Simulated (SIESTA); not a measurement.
In2Te3:

```
Te In
1.0
    -2.23709    6.70678    3.22436
     2.23709   -6.70678    3.22436
     2.23709    6.70678   -3.22436
Te In
3 2
Direct
  0.37098 0.02343 0.34755
  0.97318 0.97318 0.00000
  0.67588 0.02343 0.65245
  0.07875 0.24005 0.83869
  0.40136 0.24005 0.16131
```

The cell is a database's computed one.

Base run:

- Program: SIESTA 5.4.2
- Functional: PBE
- Potentials or basis: PseudoDojo 0.4 standard (PBE files)
- Basis: DZP (energy shift 0.003 Ry; two zetas on semicore shells)
- Grid cutoff: 500 Ry
- Energy shift: 0.003 Ry
- k mesh: 7 × 7 × 7
- Occupations: fermi-dirac, width 0.05 eV
- Spin: no spin polarisation

Its results: band gap on the k mesh none (metal or under the smearing width); pressure 0.2 GPa; largest force 0.187 eV/Å.

Q: The run is repeated on the same cell with these changes: functional from PBE to LDA; potentials or basis from PseudoDojo 0.4 standard (PBE files) to PseudoDojo 0.4 standard (LDA files). What comes out?

A: Band gap on the k mesh none (metal or under the smearing width); pressure -2.8 GPa; largest force 0.090 eV/Å.

Caveats: the basis of atomic orbitals isn't converged, which shifts pressures, moduli and gaps; spin-orbit coupling is left out, which moves the levels of the heavy elements (some runs).

Wall-clock times with 5 atoms in the input: LDA band structure, 70 s on one thread of AMD EPYC 9R45 (Zen 5); PBE single point, 3.4 min on one thread of Intel Xeon Platinum 8259CL (Skylake/Cascade Lake). Launch command of the longer: `siesta < In2Te3.fdf > In2Te3.out 2>&1`. The times give a sense of scale, and aren't a controlled comparison. The hosts were shared with other jobs, which can slow a run.
